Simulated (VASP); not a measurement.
PrS: single point with PBE

PrS:

```
Pr S
1.0
     0.00000    2.86660    2.86660
     2.86660    0.00000    2.86660
     2.86660    2.86660    0.00000
Pr S
1 1
Direct
  0.00000 0.00000 0.00000
  0.50000 0.50000 0.50000
```

```yaml
Program: VASP 6.6.1
Task: single point
Functional: PBE
Potentials_or_basis: VASP PAW PBE potentials, release 64 (Pr, S)
Cutoff: 500 eV
k_mesh: 8 × 8 × 8
Occupations: gaussian, width 0.1 eV
Spin: collinear spin, ferromagnetic start
Starting_moments: "[2.0, 0.0] μB"
```

```
Pressure                                              : 1.8 GPa
Band gap on the k mesh                                : none (metal or under the smearing width)
Net moment                                            : 2.53 μB per cell
Site moments                                          : Pr +2.16; S -0.05 μB
Valence electrons inside the program's atomic spheres : Pr 10.05; S 3.77
```

Levels at points of the mesh, in eV from the Fermi level:
Spin up:
| k point | band 8 | band 9 | band 10 | band 11 | band 12 | band 13 |
| --- | --- | --- | --- | --- | --- | --- |
| (0.00, 0.00, 0.00) | -3.21 | 0.02 | 0.02 | 0.02 | 0.25 | 0.25 |
| (0.50, 0.00, 0.00) | -4.70 | -0.25 | -0.25 | 0.03 | 0.20 | 0.50 |
| (0.50, 0.50, 0.00) | -3.36 | -1.89 | -0.19 | 0.03 | 0.03 | 0.43 |
Spin down:
```
           k point  band 5  band 6  band 7  band 8  band 9  band 10  band 11  band 12
(0.00, 0.00, 0.00)  -13.99   -3.12   -3.12   -3.12    0.77     0.77     0.77     1.28
(0.50, 0.00, 0.00)  -12.42   -5.75   -4.61   -4.61    1.10     1.52     1.52     1.73
(0.50, 0.50, 0.00)  -13.79   -3.69   -3.22   -3.22   -1.39     1.47     1.71     1.71
```

Run time: 47 s on 1 thread of Intel(R) Xeon(R) 6975P-C (Granite Rapids), with other jobs on the host, peak memory 0.21 GiB.

Caveat: the magnetic or orbital state may not be the lowest; spin-orbit coupling is left out, which moves the levels of the heavy elements; without U or exact exchange the f levels are misplaced, which can close gaps and shift moments and volumes. With open d or f shells a metallic result of PBE can be an artefact of self-interaction; +U or a hybrid may open a gap.
